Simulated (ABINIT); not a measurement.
# TiPd (Pm-3m) in ABINIT: optical spectrum with PBEsol

Aim: the optical spectrum of TiPd with PBEsol.

Everything below comes from runs of ABINIT 10.8.3 (patched build). Logs are shortened: lines on timing, memory, paths and dates and some standing lists are left out, and cuts for length are marked. The log counts tension as positive stress, the text compression.

## (1) The cell of the first run

It takes space group Pm-3m (No. 221, cubic). The conventional cell has a = 3.137 Å, b = 3.137 Å, c = 3.137 Å, α = 90.00°, β = 90.00°, γ = 90.00°. Around Pd (site symmetry m-3m) lie 8 Ti at 2.72 Å. Ti (site symmetry m-3m) has 8 Pd at 2.72 Å as nearest neighbours.

## (2) Optical spectrum, PBEsol (volume scaled by 0.96)

Contents of run.abi:

```
# Datasets
ndtset 3

# Pseudopotentials
pp_dirpath "./"
pseudos "Pd.upf, Ti.upf"

# Structure
acell 3.1370217585 3.1370217585 3.1370217585 Angstrom
rprim
     1.0000000000     0.0000000000     0.0000000000
     0.0000000000     1.0000000000     0.0000000000
     0.0000000000     0.0000000000     1.0000000000
ntypat 2
znucl 46 22
natom 2
typat 1 2
chkprim 0
chksymtnons 0
tolsym 1.0e-6
xred
            0.0            0.0            0.0
            1/2            1/2            1/2

# Plane-wave basis
ecut 1189.137579 eV

# k points
ngkpt 12 12 12
nshiftk 1
shiftk 0.5 0.5 0.5
istwfk *1

# Exchange and correlation
ixc -116133

# Bands and occupations
occopt 3
tsmear 0.00499791

# SCF cycle
nstep 80
diemac 50.0

# Output
iomode 3
prteig 0
prtebands 0

# Dataset 1: ground state
nband1 19
tolvrs1 1.0e-12
prtden1 1
prtwf1 0
kptopt1 1

# Dataset 2: empty bands at fixed density
iscf2 -3
getden2 1
nband2 31
nbdbuf2 4
tolwfr2 1.0e-12
nstep2 120
prtden2 0
kptopt2 1

# Dataset 3: wave functions and velocity matrix elements in the full zone
optdriver3 8
wfk_task3 "wfk_optics_fullbz"
getwfk3 2
nband3 27
kptopt3 1
prtevk3 1
inclvkb3 2
```

Contents of optic.abi:

```
&FILES
 ddkfile_1 = 'runo_DS3_1_EVK.nc',
 ddkfile_2 = 'runo_DS3_2_EVK.nc',
 ddkfile_3 = 'runo_DS3_3_EVK.nc',
 wfkfile = 'runo_DS3_WFK.nc'
/
&PARAMETERS
 broadening = 0.005512,
 domega = 0.002,
 maxomega = 0.8,
 scissor = 0.000000,
 tolerance = 0.002
/
&COMPUTATIONS
 num_lin_comp = 1,
 lin_comp = 11,
 num_nonlin_comp = 0
/
```

Potentials or basis: PseudoDojo NC SR PBEsol v0.4.1 standard.

Run with:

```sh
$ abinit run.abi > log 2>&1
$ optic optic.abi > optic.log 2>&1
```

run.abo:

```text
.Version 10.8.3 of ABINIT
 DATASET    1 : space group Pm -3 m (#221); Bravais cP (primitive cubic)
================================================================================
 Values of the parameters that define the memory need for DATASET  1.
     intxc =       0    ionmov =       0      iscf =       7    lmnmax =       6
     lnmax =       6     mgfft =      36  mpssoang =       3    mqgrid =    3001
     natom =       2  nloc_mem =       1    nspden =       1   nspinor =       1
    nsppol =       1      nsym =      48    n1xccc =    2501    ntypat =       2
    occopt =       3   xclevel =       2
       mpw =        2903          nfft =       46656          nkpt =          56
================================================================================
================================================================================
[... 13 lines left out ...]
 DATASET    3 : space group Pm -3 m (#221); Bravais cP (primitive cubic)
================================================================================
 Values of the parameters that define the memory need for DATASET  3.
     intxc =       0    ionmov =       0      iscf =       7    lmnmax =       6
     lnmax =       6     mgfft =      36  mpssoang =       3    mqgrid =    3001
     natom =       2  nloc_mem =       1    nspden =       1   nspinor =       1
    nsppol =       1      nsym =      48    n1xccc =    2501    ntypat =       2
    occopt =       3   xclevel =       2
       mpw =        2903          nfft =       46656          nkpt =          56
================================================================================
================================================================================

--------------------------------------------------------------------------------
------------- Echo of variables that govern the present computation ------------
--------------------------------------------------------------------------------
 -outvars: echo values of preprocessed input variables --------
            acell      5.9281119746E+00  5.9281119746E+00  5.9281119746E+00 Bohr
              amu      1.06420000E+02  4.78800000E+01
          chkprim           0
      chksymtnons           0
           diemac      5.00000000E+01
             ecut      4.37000000E+01 Hartree
           getden1          0
           getden2          1
           getden3          0
           getwfk1          0
           getwfk2          0
           getwfk3          2
             iscf1          7
             iscf2         -3
             iscf3          7
              ixc     -116133
           jdtset        1    2    3
                       outvar_i_n : Printing only first  50 k-points.
         kptrlatt       12    0    0      0   12    0      0    0   12
          kptrlen      7.11373437E+01
            natom           2
            nband1         19
            nband2         31
            nband3         27
           nbdbuf1          0
           nbdbuf2          4
           nbdbuf3          0
           ndtset           3
            ngfft          36      36      36
             nkpt          56
            nstep1         80
            nstep2        120
            nstep3         80
             nsym          48
           ntypat           2
                       prtocc : prtvol=0, do not print more k-points.
                       prtocc : prtvol=0, do not print more k-points.
                       prtocc : prtvol=0, do not print more k-points.
           occopt           3
        optdriver1          0
        optdriver2          0
        optdriver3          8
           prtden1          1
           prtden2          0
           prtden3          1
        prtebands           0
           prteig           0
           prtevk1          0
           prtevk2          0
           prtevk3          1
            prtwf1          0
            prtwf2          1
            prtwf3          1
           shiftk      5.00000000E-01  5.00000000E-01  5.00000000E-01
          spgroup         221
           tolsym      1.00000000E-06
           tolvrs1     1.00000000E-12
           tolvrs2     0.00000000E+00
           tolvrs3     0.00000000E+00
           tolwfr1     0.00000000E+00
           tolwfr2     1.00000000E-12
           tolwfr3     0.00000000E+00
           tsmear      4.99791000E-03 Hartree
            typat      1  2
         wfk_task1          0
         wfk_task2          0
         wfk_task3          7
                       outvars : Printing only first  50 k-points.
           xangst      0.0000000000E+00  0.0000000000E+00  0.0000000000E+00
[... 213 lines left out ...]
iteration_state: {dtset: 2, }
solver: {iscf: -3, nstep: 120, nline: 4, wfoptalg: 0, }
tolerances: {tolwfr: 1.00E-12, }
...

     iter   Etot(hartree)      deltaE(h)  residm     vres2
 Non-SCF case, kpt    1 (  0.04167  0.04167  0.04167), residuals and eigenvalues=
  4.53E-13  2.13E-13  1.53E-13  2.65E-13  1.35E-13  5.89E-13  1.93E-13  1.76E-13
  1.02E-13  7.18E-13  3.62E-13  5.11E-13  3.67E-13  2.80E-13  7.45E-13  2.91E-13
  6.79E-13  4.79E-13  5.90E-13  8.45E-13  6.12E-13  1.27E-13  8.11E-13  4.27E-13
  3.80E-13  6.43E-13  4.35E-13  3.21E-13  8.87E-09  1.38E-08  6.05E-05
 -2.6759E+00 -1.6483E+00 -1.4166E+00 -1.4166E+00 -1.4166E+00 -7.7615E-01
 -7.7611E-01 -7.7611E-01  1.7970E-01  2.5744E-01  2.5744E-01  3.3729E-01
  3.3729E-01  3.3923E-01  4.7111E-01  4.7111E-01  5.2988E-01  5.3572E-01
  5.3572E-01  7.5270E-01  7.5270E-01  7.5593E-01  1.0288E+00  1.0288E+00
  1.1091E+00  1.1110E+00  1.1110E+00  1.1152E+00  1.3669E+00  1.3669E+00
  1.4398E+00
 prteigrs : prtvol=0 or 1, do not print more k-points.

--- !ResultsGS
iteration_state: {dtset: 2, }
comment   : Summary of ground state results
lattice_vectors:
- [  5.9281120,   0.0000000,   0.0000000, ]
- [  0.0000000,   5.9281120,   0.0000000, ]
- [  0.0000000,   0.0000000,   5.9281120, ]
lattice_lengths: [   5.92811,    5.92811,    5.92811, ]
lattice_angles: [ 90.000,  90.000,  90.000, ] # degrees, (23, 13, 12)
lattice_volume:   2.0832874E+02
convergence: {deltae:  0.000E+00, res2:  0.000E+00, residm:  9.988E-13, diffor:  0.000E+00, }
etotal    :  -1.94201437E+02
entropy   :   0.00000000E+00
fermie    :   4.53489098E-01
cartesian_stress_tensor: null
pressure_GPa: null
xred      :
- [  0.0000E+00,   0.0000E+00,   0.0000E+00, Pd]
- [  5.0000E-01,   5.0000E-01,   5.0000E-01, Ti]
cartesian_forces: null
force_length_stats: {min: null, max: null, mean: null, }
...

 Integrated electronic density in atomic spheres:
 ------------------------------------------------
 Atom  Sphere_radius  Integrated_density
    1        2.00000         15.25932577
    2        2.00000          9.45891462
================================================================================

 ----iterations are completed or convergence reached----

 Mean square residual over all n,k,spin=   43.638E-14; max=  99.881E-14
 reduced coordinates (array xred) for    2 atoms
       0.000000000000      0.000000000000      0.000000000000
       0.500000000000      0.500000000000      0.500000000000

 cartesian coordinates (angstrom) at end:
    1      0.00000000000000     0.00000000000000     0.00000000000000
    2      1.56851087925000     1.56851087925000     1.56851087925000
 length scales=  5.928111974579  5.928111974579  5.928111974579 bohr
              =  3.137021758500  3.137021758500  3.137021758500 angstroms
 Eigenvalues (hartree) for nkpt=  56  k points:
 kpt#   1, nband= 31, wtk=  0.00463, kpt=  0.0417  0.0417  0.0417 (reduced coord)
  -2.67587   -1.64828   -1.41659   -1.41659   -1.41657   -0.77615   -0.77611   -0.77611
   0.17970    0.25744    0.25744    0.33729    0.33729    0.33923    0.47111    0.47111
   0.52988    0.53572    0.53572    0.75270    0.75270    0.75593    1.02877    1.02877
   1.10914    1.11099    1.11099    1.11521    1.36689    1.36689    1.43976
      occupation numbers for kpt#   1
   2.00000    2.00000    2.00000    2.00000    2.00000    2.00000    2.00000    2.00000
   2.00000    2.00000    2.00000    2.00000    2.00000    2.00000    0.05717    0.05717
   0.00000    0.00000    0.00000    0.00000    0.00000    0.00000    0.00000    0.00000
   0.00000    0.00000    0.00000    0.00000    0.00000    0.00000    0.00000
 prteigrs : prtvol=0 or 1, do not print more k-points.

--- !EnergyTerms
iteration_state     : {dtset: 2, }
comment             : Components of total free energy in Hartree
kinetic             :  6.87270983269565E+01
hartree             :  3.96672731789072E+01
xc                  : -2.91262545054931E+01
Ewald energy        : -1.41216256257376E+02
psp_core            :  5.89575042002179E+00
local_psp           : -1.39802641061005E+02
non_local_psp       :  1.66025649734698E+00
internal            : -1.94194773400642E+02
'-kT*entropy'       : -6.66353697117626E-03
total_energy        : -1.94201436937613E+02
...

--- !EnergyTermsDC
iteration_state     : {dtset: 2, }
comment             : '"Double-counting" decomposition of free energy'
band_energy         : -1.72286589874491E+01
Ewald energy        : -1.41216256257376E+02
psp_core            :  5.89575042002179E+00
xc_dc               : -4.16456085612176E+01
internal            : -1.94194773386021E+02
'-kT*entropy'       : -6.66353697117626E-03
total_energy_dc     : -1.94201436922992E+02
...

================================================================================
== DATASET  3 ==================================================================

--- !DatasetInfo
iteration_state: {dtset: 3, }
dimensions: {natom: 2, nkpt: 56, mband: 27, nsppol: 1, nspinor: 1, nspden: 1, mpw: 2903, }
cutoff_energies: {ecut:  43.7, pawecutdg:  -1.0, }
electrons: {nelect:   3.00000000E+01, charge:   0.00000000E+00, occopt:   3.00000000E+00, tsmear:   4.99791000E-03, }
meta: {optdriver: 8, wfk_task: 7, }
...

 mkfilename : getwfk/=0, take file _WFK from output of DATASET   2.

--------------------------------------------------------------------------------

 Computation of velocity matrix elements (DDK)

 Parameters extracted from the Abinit header:
    ecut:     43.7
    nkpt:    1728
    mband:   31
    nsppol:  1
    nspinor: 1
    useylm:  0
    inclvkb: 2
    bmin: 1, bmax: 31
    Computing diagonal and off-diagonal matrix elements
    Between band index bmin: 1, bmax: 31

== END DATASET(S) ==============================================================
================================================================================

 -outvars: echo values of variables after computation  --------
            acell      5.9281119746E+00  5.9281119746E+00  5.9281119746E+00 Bohr
           etotal1    -1.9420143692E+02
           etotal2    -1.9420143692E+02
           etotal3     0.0000000000E+00
            fcart1    -0.0000000000E+00 -0.0000000000E+00 -0.0000000000E+00
                      -0.0000000000E+00 -0.0000000000E+00 -0.0000000000E+00
            fcart3     0.0000000000E+00  0.0000000000E+00  0.0000000000E+00
                       0.0000000000E+00  0.0000000000E+00  0.0000000000E+00
           strten1     1.3410601577E-05  1.3410601577E-05  1.3410601577E-05
                       0.0000000000E+00  0.0000000000E+00  0.0000000000E+00
           strten3     0.0000000000E+00  0.0000000000E+00  0.0000000000E+00
                       0.0000000000E+00  0.0000000000E+00  0.0000000000E+00
           xangst      0.0000000000E+00  0.0000000000E+00  0.0000000000E+00
                       1.5685108792E+00  1.5685108792E+00  1.5685108792E+00
             xred      0.0000000000E+00  0.0000000000E+00  0.0000000000E+00
                       5.0000000000E-01  5.0000000000E-01  5.0000000000E-01
 Calculation completed.
```

Wall time 6.6 min (1 thread of Arm Neoverse V2, shared host); peak memory 2.6 GiB.

What came out:

```
Free energy : -5284.4903 eV
Pressure    : -0.4 GPa
```

Dielectric function (mean over the directions given):
```csv
energy (eV),real part,imaginary part
0.33,30.46,53.35
0.98,3.74,25.32
1.63,5.27,8.15
2.29,10.04,8.15
2.94,9.43,8.20
3.70,11.87,18.01
4.35,-2.96,17.81
5.01,-3.32,10.46
5.66,-4.65,7.27
6.31,-3.85,4.74
7.08,-2.06,2.50
7.73,-0.27,2.69
8.38,-0.96,3.50
9.03,-1.19,2.47
9.69,-0.94,2.09
10.45,0.20,1.70
11.10,0.01,1.33
11.76,0.54,1.79
12.41,0.44,1.73
13.06,0.33,1.58
13.82,0.83,1.56
14.48,0.24,1.54
15.13,0.50,1.58
15.78,0.40,1.56
16.44,0.42,1.32
17.20,0.73,1.09
17.85,0.50,1.50
18.50,0.61,1.42
19.16,0.17,1.40
19.92,0.34,1.22
```

Caveat: the intraband (Drude) term is left out; spectra need much finer meshes, so this one isn't converged; independent-particle spectra lack excitons.
